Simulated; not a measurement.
Crystal: ThSi2.

```
CELL_PARAMETERS angstrom
-2.06300 2.06300 7.17300
2.06300 -2.06300 7.17300
2.06300 2.06300 -7.17300
ATOMIC_POSITIONS crystal
Th 0.75000 0.25000 0.50000
Th 0.00000 0.00000 0.00000
Si 0.58350 0.58350 0.00000
Si 0.33350 0.83350 0.50000
Si 0.16650 0.66650 0.50000
Si 0.41650 0.41650 0.00000
```

Base run:

| Property | Result |
| --- | --- |
| Program | unnamed code |
| Functional | LDA |
| Potentials or basis | built-in PAW |
| Cutoff | 420 eV (not typed: the program's choice for these potentials) |
| k mesh | 7 × 7 × 7 |
| Occupations | fermi-dirac, width 0.05 eV |
| Spin | no spin polarisation |
| Hubbard terms | Th f U = 6 eV |

Its results: band gap on the k mesh none (metal or under the smearing width); pressure 0.2 GPa; largest force 0.020 eV/Å.

Q: The run is repeated on the same cell with these changes: hubbard terms from Th f U = 6 eV to Th f U = 5 eV. What comes out?

A: Band gap on the k mesh none (metal or under the smearing width); pressure -0.5 GPa; largest force 0.018 eV/Å.

Caveats: the magnetic or orbital state may not be the lowest; spin-orbit coupling is left out, which moves the levels of the heavy elements; U without spin polarisation on a metal has little footing; the PAW data sets come from PBE, with cores solved anew for the run's functional, which leaves a small shift of forces and pressure; the U is typed as a test and isn't derived for this compound.

Of two timed runs behind this (LDA+U single point; inputs of 6 atoms), the shorter took 6.6 s of wall time and the longer 8.8 s, on 2 threads of Arm Neoverse V2. Launch command: `dft run input.yaml --threads 2 --pin off --max-ram 5632MiB --backend cpu --events-out ev --progress --plain --runs-dir out`. The hosts were shared, and the program was a development build.
